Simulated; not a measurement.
Runs of the program on NiO2. It takes space group P-3m1 (No. 164, trigonal). Conventional cell: a = 2.799 Å, b = 2.799 Å, c = 4.618 Å, α = 90.00°, β = 90.00°, γ = 120.00°. Ni (site symmetry -3m) has 6 O at 1.88 Å as nearest neighbours. Around O (site symmetry 3m) lie 3 Ni at 1.88 Å. The cell comes from a database or a generator and needn't be the stable form of this composition.

```csv
level,gap on the mesh (eV),pressure (GPa),moment (μB),largest force (eV/Å)
r2SCAN,1.39,-5.2,0.00,(a)
PBEsol,0.90,-4.6,0.00,0.48
PBE,0.97,2.9,0.00,0.04
LDA,(b),-11.0,0.00,0.86
```

Alike in all rows: task band structure; potentials or basis all-electron LAPW, scalar-relativistic; spin collinear, ferromagnetic start; cell as given; k mesh 11 × 11 × 6; cutoff (eV) 440; smearing fermi-dirac 0.05 eV; basis error allowed 0.002 eV/atom.

Question: Estimate the missing entries.

Answer: (a) 0.41; (b) 0.83.

Caveats: the starting moments weren't kept.

A k mesh can miss the band edges.

Time and hardware: 4 timed runs behind this (inputs of 3 atoms) needed 48 to 76 s of wall time each, on 4 threads of Intel Xeon at 2.5 GHz (Skylake/Cascade Lake). The hosts were shared, so the times are rough. The program was a development build.
